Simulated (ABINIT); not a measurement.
Input of an ABINIT 10.8.3 (patched build) run:

run.py

```python
import json, os
import numpy as np
from ase.units import GPa
from ase.calculators.mixing import SumCalculator
from dftd4.ase import DFTD4
from ase.calculators.abinit import Abinit, AbinitProfile
from ase.io import read

atoms = read('POSCAR')

profile = AbinitProfile(command='abinit', pp_paths=[os.path.abspath('pseudos')])
params = dict(
    pps='pawxml', xc='PBE',
    chksymtnons=0,
    tolsym=1e-06,
    ecut=544.2277,
    pawecutdg=1088.4554,
    kptopt=1,
    ngkpt=[10, 10, 10],
    nshiftk=1,
    shiftk=[0.0, 0.0, 0.0],
    ixc=-497498,
    usekden=1,
    pawxcdev=0,
    nband=12,
    occopt=3,
    tsmear=0.02,
    nstep=100,
    tolvrs=1e-08,
    prtwf=0,
    prtden=0,
)

atoms.calc = SumCalculator([Abinit(profile=profile, directory='run', **params), DFTD4(method='r2scan')])
energy = atoms.get_potential_energy()
forces = atoms.get_forces()
stress = atoms.get_stress()
print(f'energy {energy:.6f} eV')
print('forces (eV/A)')
print(np.round(forces, 5))
print('stress (GPa, Voigt, tension positive)', np.round(stress / GPa, 4))
json.dump(dict(energy=energy, forces=forces.tolist(), stress=stress.tolist(), cell=atoms.cell.tolist(), frac=atoms.get_scaled_positions(wrap=False).tolist()), open('results.json', 'w'))
```

POSCAR

```
ZrB
1.0
    0.0128230000      2.3069840000      2.3376530000
    2.3293090000     -0.0308040000      2.3812790000
    2.2852280000      2.3065290000      0.0132770000
Zr B
1 1
Direct
    0.0000000000      0.0000000000      0.0000000000
    0.5000000000      0.5000000000      0.5000000000
```

Potentials or basis: JTH PAW PBE v2.0.

Run with:

```console
$ python run.py
```

(1) Predict the dispersion energy per atom.

(2) What does it give for the band gap on the k mesh?

(3) Estimate the pressure.

## Answers

(1) -0.113 eV.

(2) none (metal or under the smearing width).

(3) 34.6 GPa.

Caveat: the PAW data sets were made with another functional, which shifts forces and pressure a little; pairwise dispersion overbinds metals, which lowers pressure and volume.

Run time: the r2SCAN+D4 single point behind this (2 atoms in its input) needed 7.5 min of wall time on one thread of Arm Neoverse V1. The host was shared with other jobs, which can slow a run.
